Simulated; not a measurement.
**Trial inputs on AuCl**

All trials start from this input:

```yaml
crystal:
  lattice:
    - [3.8145588925, -2.248431, 0.0]
    - [3.8145588925, 2.248431, 0.0]
    - [-3.6381783626, 0.0, 3.9340612398]
  atoms:
    - { symbol: Au, position: [0.896884, 0.896884, 0.996126] }
    - { symbol: Cl, position: [0.293116, 0.293116, 0.943874] }
basis:
  ecutwfc: 420
kpoints:
  mp_grid: { grid: [4, 4, 4] }
hamiltonian:
  xc: pbe
scf:
  occupations: { method: gaussian, width: 0.1 }
output:
  forces: true
  stress: true
  eigenvalues: true
```

Command:

```bash
dft run input.yaml --threads 1 --pin off --max-ram 1331MiB --backend cpu --events-out ev --progress --plain --runs-dir out
```

The run converges in 6 SCF iterations on 24 irreducible k-points: pressure -0.39 GPa, largest force 0.045 eV/Å, gap on the sampled k-points 1.33 eV.

These settings were drawn at random to show what each does; none of the numbers is a converged property of the crystal. Each trial's input is given as a difference from the reference's; energies are extrapolated to zero smearing where there is one, and pressure is positive in compression.

Trial 1:

```diff
 scf:
-  occupations: { method: gaussian, width: 0.1 }
+  occupations: { method: gaussian, width: "0.005 Ry" }
```

The run converges in 6 SCF iterations on 24 irreducible k-points: the reference's energy to 0.01 meV per atom, pressure -0.39 GPa, largest force 0.045 eV/Å, gap on the sampled k-points 1.33 eV.

Trial 2:

```diff
 basis:
-  ecutwfc: 420
+  ecutwfc: "9 Ha"
+  ecutrho_ratio: 2
 hamiltonian:
-  xc: pbe
+  xc: pw92
 scf:
+  max_iter: 30
+  convergence: { dr2_threshold: "1e-6 eV" }
```

The run converges in 7 SCF iterations on 24 irreducible k-points: pressure -3.85 GPa (unreliable at so low a cutoff), largest force 0.149 eV/Å (unreliable too), gap on the sampled k-points 1.22 eV. It warns that the cutoff lies under the recommended one, 420 eV for these potentials; that the SCF threshold is loose for the forces; that the SCF threshold is loose for the stress.

Trial 3:

```diff
 basis:
-  ecutwfc: 420
+  ecutwfc: 320
```

The run converges in 6 SCF iterations on 24 irreducible k-points: energy 18.4 meV per atom above the reference, pressure -0.36 GPa, largest force 0.041 eV/Å, gap on the sampled k-points 1.33 eV. It warns that the cutoff lies under the recommended one, 420 eV for these potentials.

Trial 4:

```diff
 basis:
-  ecutwfc: 420
+  ecutwfc: "9 Ha"
 kpoints:
-  mp_grid: { grid: [4, 4, 4] }
+  mp_grid: { grid: [1, 4, 5] }
 scf:
+  max_iter: 30
+  convergence: { dr2_threshold: "1e-10 eV" }
```

The run converges in 10 SCF iterations on 11 irreducible k-points: energy 1.01 eV per atom above the reference, pressure 1.12 GPa (unreliable at so low a cutoff), largest force 1.301 eV/Å (unreliable too), gap on the sampled k-points 1.37 eV. It warns that the cutoff lies under the recommended one, 420 eV for these potentials; that the mesh lowers the symmetry.

Trial 5:

```diff
 kpoints:
-  mp_grid: { grid: [4, 4, 4] }
+  mp_grid: { kspacing: 1.2 }
 scf:
+  eigensolver: { real_solve: false }
+  max_iter: 97
```

The run converges in 7 SCF iterations on 6 irreducible k-points: energy 179 meV per atom above the reference, pressure 0.89 GPa, largest force 0.145 eV/Å, gap on the sampled k-points 1.34 eV.

Trial 6 (volume scaled):

```diff
 crystal:
   lattice:
-    - [3.8145588925, -2.248431, 0.0]
-    - [3.8145588925, 2.248431, 0.0]
-    - [-3.6381783626, 0.0, 3.9340612398]
+    - [3.8272319387, -2.2559009253, 0.0]
+    - [3.8272319387, 2.2559009253, 0.0]
+    - [-3.6502654227, 0.0, 3.9471313067]
 kpoints:
-  mp_grid: { grid: [4, 4, 4] }
+  mp_grid: { grid: [2, 2, 2] }
 scf:
+  mixing: { algorithm: msr1, beta: 0.77, q_tf: 1.6 }
+  initial_density: { chi_scale: 0, normalization: atom }
+  convergence: { dr2_threshold: "1e-13 eV" }
+  max_iter: 60
```

The run converges in 12 SCF iterations on 6 irreducible k-points: energy 178 meV per atom above the reference, pressure 0.58 GPa, largest force 0.110 eV/Å, gap on the sampled k-points 1.32 eV.

Trial 7:

```diff
 basis:
-  ecutwfc: 420
+  ecutwfc: 30
 scf:
+  convergence: { dr2_threshold: "1e-12 eV" }
+  max_iter: 90
```

The run converges in 12 SCF iterations on 24 irreducible k-points: energy 754 eV per atom above the reference, pressure -1740 GPa (unreliable at so low a cutoff), largest force 46.910 eV/Å (unreliable too), no gap. It warns that the cutoff lies under the recommended one, 420 eV for these potentials; that the forces don't sum to zero.

Trial 8:

```diff
 kpoints:
-  mp_grid: { grid: [4, 4, 4] }
+  mp_grid: { grid: [1, 4, 3] }
```

The run converges in 7 SCF iterations on 7 irreducible k-points: energy 197 meV per atom above the reference, pressure 0.67 GPa, largest force 1.326 eV/Å, gap on the sampled k-points 1.36 eV. It warns that the mesh lowers the symmetry.

Timing: 9 timed runs behind this (inputs of 2 atoms) took 3.6 to 13 s of wall time each (median 6.2 s), on one thread (processor not recorded). The program was a development build.
